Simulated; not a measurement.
## Levels at Γ against strain in CaF2

```yaml
crystal:
  lattice:
    - [0.00000, 2.73125, 2.73125]
    - [2.73125, 0.00000, 2.73125]
    - [2.73125, 2.73125, 0.00000]
  atoms:
    - { symbol: Ca, position: [0.00000, 0.00000, 0.00000] }
    - { symbol: F, position: [0.25000, 0.25000, 0.25000] }
    - { symbol: F, position: [0.75000, 0.75000, 0.75000] }
```

Atom numbers follow the list: Ca1, F2, F3.

The cell is COD entry 5000222, as deposited and not checked against the literature; nothing was relaxed.

The calculation used DFT, PBE, all-electron LAPW, scalar-relativistic.

The runs use a Γ-centred 8×8×8 k mesh, Fermi–Dirac smearing of 0.02 eV, basis error target 1 meV/atom, no spin polarisation.

The strain is applied along the Cartesian axes of the cell as listed (the other components stay zero). Fractional coordinates are held (clamped ions).

The valence-band top of this crystal doesn't lie at Γ but 0.26 eV above the top filled level there.

Only quantities that a quadratic follows smoothly over the whole series are listed; rougher ones are left out.

| εzz | direct gap at Γ, from the mean of the top three filled levels (eV) | singlet less doublet of the top filled triplet at Γ (eV) |
| --- | --- | --- |
| -0.0300 | 7.713 | 0.220 |
| -0.0100 | 7.606 | 0.070 |
| 0.0000 | 7.547 | 0.000 |
| 0.0100 | 7.484 | -0.067 |
| 0.0200 | 7.417 | -0.132 |
| 0.0300 | 7.347 | -0.195 |

Task: Fit the series and give the slopes at zero strain.

Result: Least-squares fits y = p0 + p1 x + p2 x² to the rows give direct gap at Γ, from the mean of the top three filled levels (eV): p1 = -6.1, p2 = -19; singlet less doublet of the top filled triplet at Γ (eV): p1 = -6.91, p2 = 14. Without spin–orbit coupling the singlet lies 3b(εzz − εxx) above the doublet in the usual convention, so the shear deformation potential is b = -2.30 eV.

Task: One run, at εzz = -0.0200, is withheld. Predict its row.

Result: The fits give 7.661, 0.144; the run gave 7.662, 0.143.

Timing: 7 timed runs behind this (inputs of 3 atoms) needed 7.7 to 16 s of wall time each (median 15 s), on one thread of various Arm Neoverse and Intel Xeon processors. Launch command: `dft run input.yaml --threads 1 --pin off --max-ram 4096MiB --backend cpu --events-out ev --progress --plain --runs-dir out`. The hosts were shared, and the program was a development build.
